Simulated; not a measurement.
Method: DFT PBE, scalar-relativistic, plane waves, PAW.

Settings: cutoff 420 eV, Γ-centred mesh 8×8×8 on the computed 3-atom cell, Gaussian smearing of 0.02 eV; no spin polarisation.

Structure with the computed forces (eV/Å) in the last three columns:

```xyz
3
Lattice="3.3658 0.0000 0.0000 0.0000 1.4910 3.6341 0.0000 -1.4910 3.6341" Properties=species:S:1:pos:R:3:forces:R:3 pbc="T T T" pressure_GPa=-3.54
Mg    1.6829    0.0000   -0.2570    0.0000    0.0000    1.8970
F     0.0000    0.0000    4.3572    0.0000    0.0000   -1.3720
F     1.6829    0.0000    2.2594    0.0000    0.0000   -0.5250
```

Stress tensor (GPa, compression positive):

```
-5.52  0.00  0.00
 0.00  1.14  0.00
 0.00  0.00 -6.25
```

This form isn't the usual stable structure of the compound.

Timing: the PBE single point behind this (3 atoms in its input) took 9.1 s (wall time) on one thread (processor not recorded). The program was a development build.
